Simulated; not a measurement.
SnPbS2 (Pmc2_1) from a database structure at its r2SCAN+rVV10 geometry, run at 3 levels of theory. No magnetic order and no zero-point or thermal motion.

The PBE+SOC input:
```yaml
crystal:
  lattice:
    - [4.0559281885, 0.0, 0.0]
    - [0.0, 4.3414869393, 0.0]
    - [0.0, 0.0, 11.4731548939]
  atoms:
    - { symbol: Sn, position: [0.5, 0.3770174283, 0.374292091] }
    - { symbol: Sn, position: [0.5, 0.6229825717, 0.874292091] }
    - { symbol: Pb, position: [0.0, 0.136593073, 0.6147146168] }
    - { symbol: Pb, position: [0.0, 0.863406927, 0.1147146168] }
    - { symbol: S, position: [0.0, 0.2335536028, 0.8572498781] }
    - { symbol: S, position: [0.0, 0.7664463972, 0.3572498781] }
    - { symbol: S, position: [0.5, 0.2952712325, 0.153744414] }
    - { symbol: S, position: [0.5, 0.7047287675, 0.653744414] }
kpoints:
  mp_grid: { grid: [6, 6, 2] }
  band_path:
    path:
      - [0.0, 0.0, 0.0]
      - [0.5, 0.0, 0.0]
      - [0.5, 0.5, 0.0]
      - [0.0, 0.5, 0.0]
      - [0.0, 0.0, 0.5]
      - [0.5, 0.0, 0.5]
      - [0.5, 0.5, 0.5]
      - [0.0, 0.5, 0.5]
      - [0.348958, 0.0, 0.0]
      - [0.3333333333, 0.0, 0.0]
    npoints: 1
hamiltonian:
  xc: pbe
scf:
  occupations: { method: fermi_dirac, width: 0.02 }
  n_extra_bands: 12
magnetization:
  noncollinear: true
  spin_orbit: true
output:
  forces: true
  stress: true
  eigenvalues: true
```

Main results, then, where recorded, the levels near the gap in eV from the Fermi energy (columns number the bands from 0), one row a point of the path (Γ, X, S, Y, Z, U, R, T, Γ–X (0.70), Γ–X (0.67)):
```
Crystal: 8 atoms, lattice volume = 202.028 Å³
Symmetry: 4 space group operations + 4 with time reversal
Magnetic group: BNS 26.67 (UNI 165)
```
```
Basis set: ecut = 420 eV, 3941 PW (Γ)
k-points: 32 of 72
SCF converged after 9 iterations
Free energy (F): -39554.601367 eV
Fermi energy:    8.343064 eV
--- Forces (eV/Å), atoms counted from 1 ---
  atom   1  Sn      0.00000    -0.13022      0.16747
  atom   2  Sn      0.00000      0.13022      0.16747
  atom   3  Pb      0.00000    -0.01269      0.00926
  atom   4  Pb      0.00000      0.01269      0.00926
  atom   5  S       0.00000    -0.13579    -0.00164
  atom   6  S       0.00000      0.13579    -0.00164
  atom   7  S       0.00000      0.00341    -0.17509
  atom   8  S       0.00000    -0.00341    -0.17509
--- Stress (GPa, compression-positive) ---
        2.048353       0.000000       0.000000
        0.000000       1.866135       0.000000
        0.000000       0.000000       2.142282
  P = ⅓ Tr σ = 2.0189 GPa (20.189 kbar)
```

With PBE+SOC the valence top lies at Y and the conduction bottom at Γ–X (0.67 of the way from Γ), 0.44 eV higher; the smallest vertical gap, at Γ–X (0.67 of the way from Γ), is 0.70 eV.

Task: In the first input these blocks are replaced (the band path and keys that only write files left aside):
```yaml
hamiltonian:
  xc: r2scan
scf:
  occupations: { method: fixed }
  n_extra_bands: 6
```
(magnetization left out)
What comes out?

Result:
```
Basis set: ecut = 500 eV, 5133 PW (Γ)
k-points: 32 of 72
SCF converged after 7 iterations
Free energy (F): -39546.840496 eV
Fermi energy:    8.081256 eV
--- Forces (eV/Å), atoms counted from 1 ---
  atom   1  Sn      0.00000      0.01448    -0.02362
  atom   2  Sn      0.00000    -0.01448    -0.02362
  atom   3  Pb      0.00000    -0.01342      0.01916
  atom   4  Pb      0.00000      0.01342      0.01916
  atom   5  S       0.00000      0.01482    -0.01121
  atom   6  S       0.00000    -0.01482    -0.01121
  atom   7  S       0.00000    -0.00756      0.01569
  atom   8  S       0.00000      0.00756      0.01569
--- Stress (GPa, compression-positive) ---
        0.955380       0.000000       0.000000
        0.000000       0.991428       0.000000
        0.000000       0.000000       0.969252
  P = ⅓ Tr σ = 0.9720 GPa (9.720 kbar)
```
```tsv
band_35	band_36	band_37	band_38	band_39	band_40	band_41	band_42
-2.198	-1.996	-1.651	-0.850	-0.836	1.155	3.085	3.249
-1.815	-1.457	-1.272	-0.840	-0.781	1.513	1.553	1.639
-3.410	-2.596	-2.497	-1.838	-1.394	3.043	3.121	3.132
-1.670	-1.332	-0.997	-0.511	0.000	1.670	1.682	2.021
-2.331	-2.192	-2.192	-0.830	-0.830	2.781	2.781	3.272
-2.262	-1.382	-1.382	-0.898	-0.898	1.755	1.755	1.820
-3.872	-1.969	-1.969	-1.771	-1.771	2.881	2.881	3.123
-1.965	-1.036	-1.036	-0.176	-0.176	1.633	1.633	2.206
-1.899	-1.518	-1.252	-0.994	-0.385	1.022	1.990	2.072
-1.923	-1.557	-1.229	-1.016	-0.361	1.037	1.945	2.177
```
r2SCAN gives an indirect gap of 1.02 eV, from Y to Γ–X (0.70 of the way from Γ); the least direct gap is 1.40 eV at Γ–X (0.67 of the way from Γ). With the atoms held, the mean pressure is +0.97 GPa (compression positive).

Task: In the first input these blocks are replaced (the band path and keys that only write files left aside):
```yaml
kpoints:
  mp_grid: { grid: [4, 4, 2] }
hamiltonian:
  xc: hse06
scf:
  occupations: { method: fixed }
  n_extra_bands: 6
```
(magnetization left out)
What comes out?

Result:
```
Basis set: ecut = 420 eV, 3941 PW (Γ)
k-points: 18 of 32
Exchange kernel: α = 0.2500, screened, ω = 0.2079 Å⁻¹, Wigner–Seitz truncation, v(0) = 1041.0806 eV·Å³, q-mesh 4×4×2
hybrid outer 1: dexx = +2.780e-2 eV, tail = 1.69e-4 eV
hybrid outer 2: dexx = +3.024e-6 eV, tail = 8.22e-8 eV, Δε = 3.11e-3 eV, ΔF = 1.60e-2 eV/Å
hybrid outer 3: dexx = +2.397e-9 eV, tail = 2.58e-9 eV, Δε = 1.85e-5 eV, ΔF = 1.00e-4 eV/Å
hybrid SCF converged: 3 outer / 13 inner (+4 warm-up)
Free energy (F): -39490.898673 eV
Fermi energy:    7.912855 eV
--- Forces (eV/Å), atoms counted from 1 ---
  atom   1  Sn      0.00000      0.04115    -0.08317
  atom   2  Sn      0.00000    -0.04115    -0.08317
  atom   3  Pb      0.00000    -0.04385      0.08903
  atom   4  Pb      0.00000      0.04385      0.08903
  atom   5  S       0.00000      0.03496    -0.04405
  atom   6  S       0.00000    -0.03496    -0.04405
  atom   7  S       0.00000    -0.02244      0.03820
  atom   8  S       0.00000      0.02244      0.03820
--- Stress (GPa, compression-positive) ---
        0.571155       0.000000       0.000000
        0.000000       0.350047       0.000000
        0.000000       0.000000       0.465756
  P = ⅓ Tr σ = 0.4623 GPa (4.623 kbar)
```
```tsv
band_35	band_36	band_37	band_38	band_39	band_40	band_41	band_42
-2.425	-2.190	-1.818	-0.972	-0.945	1.400	3.395	3.570
-2.013	-1.585	-1.380	-0.897	-0.844	1.714	1.767	1.859
-3.683	-2.855	-2.706	-2.048	-1.539	3.356	3.447	3.457
-1.885	-1.435	-1.082	-0.534	0.000	1.903	1.928	2.223
-2.568	-2.402	-2.402	-0.945	-0.945	3.103	3.103	3.579
-2.511	-1.496	-1.496	-0.960	-0.960	1.986	1.986	2.037
-4.191	-2.178	-2.178	-1.933	-1.933	3.151	3.151	3.416
-2.179	-1.130	-1.130	-0.194	-0.194	1.878	1.878	2.426
-2.131	-1.655	-1.377	-1.071	-0.407	1.185	2.264	2.320
-2.156	-1.699	-1.354	-1.095	-0.383	1.201	2.220	2.435
```
With HSE06 the valence top lies at Y and the conduction bottom at Γ–X (0.70 of the way from Γ), 1.18 eV higher; the smallest vertical gap, at Γ–X (0.67 of the way from Γ), is 1.58 eV. With the atoms held, the mean pressure is +0.5 GPa (compression positive). The stress of a hybrid is loosely converged here.

Small level splittings and stresses of the hybrids carry the error of their coarser meshes.

Totals of different functionals, or with and without spin-orbit coupling, can't be compared.

Only the levels marked +SOC include spin-orbit coupling.

Run times: 6 timed runs behind this (inputs of 8 atoms) took 20 s to 3.6 min of wall time each (median 83 s), on 4 threads of Arm Neoverse V1. Among them: r2SCAN single point, 20 s; PBE band structure, 27 s; r2SCAN+rVV10 relaxation, 3.3 min; HSE06 single point, 3.6 min. Launch command: `dft run input.yaml --threads 4 --pin off --max-ram 5529MiB --backend cpu --events-out ev --progress --plain --runs-dir out`. Each time covers all that its run computed. The hosts were shared with other jobs. The program was a development build.
